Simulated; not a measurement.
BeNi:

```
CELL_PARAMETERS angstrom
2.58700 0.00000 0.00000
0.00000 2.58700 0.00000
0.00000 0.00000 2.58700
ATOMIC_POSITIONS crystal
Ni 0.50000 0.50000 0.50000
Be 0.00000 0.00000 0.00000
```

The cell comes from a database or a generator and needn't be the stable form of this composition.

```yaml
Program: an electronic-structure code
Task: single point
Functional: PBE
Potentials_or_basis: built-in PAW
Cutoff: "420 eV (not typed: the program's choice for these potentials)"
k_mesh: 10 × 10 × 10
Occupations: fermi-dirac, width 0.05 eV
Spin: collinear spin, ferromagnetic start
Starting_moments: "[1.0, 0.0] μB"
```

On this cell: pressure 5.6 GPa; largest force zero by symmetry; net moment 0.00 μB per cell; band gap on the k mesh none (metal or under the smearing width).

The same run follows on a disturbed copy (atoms moved at random, drawn with an rms of 0.05 Å):

```
Ni Be
1.0
     2.58700    0.00000    0.00000
     0.00000    2.58700    0.00000
     0.00000    0.00000    2.58700
Ni Be
1 1
Direct
  0.50299 0.51025 0.51094
  0.01814 0.01334 0.98009
```

Question: What changes?

Answer: The energy (extrapolated to zero smearing) moves by +14.4 meV/atom; pressure 6.3 GPa; largest force 0.646 eV/Å; net moment 0.00 μB per cell; band gap on the k mesh none (metal or under the smearing width).

Forces on the atoms (eV/Å):
```
Ni   0.287  0.059 -0.576
Be  -0.287 -0.059  0.576
```

Stress tensor (GPa, compression positive):
```
 6.41  0.06 -0.58
 0.06  6.58 -0.12
-0.58 -0.12  5.85
```

Caveats: the starting moments weren't kept.

Timing: of two timed runs behind this (PBE single point; inputs of 2 atoms), the shorter took 3.2 s of wall time and the longer 28 s, on 2 threads of Intel Xeon at 2.7 GHz. Launch command: `dft run input.yaml --threads 2 --pin off --max-ram 5120MiB --backend cpu --events-out ev --progress --plain --runs-dir out`. The hosts were shared with other jobs. The program was a development build.
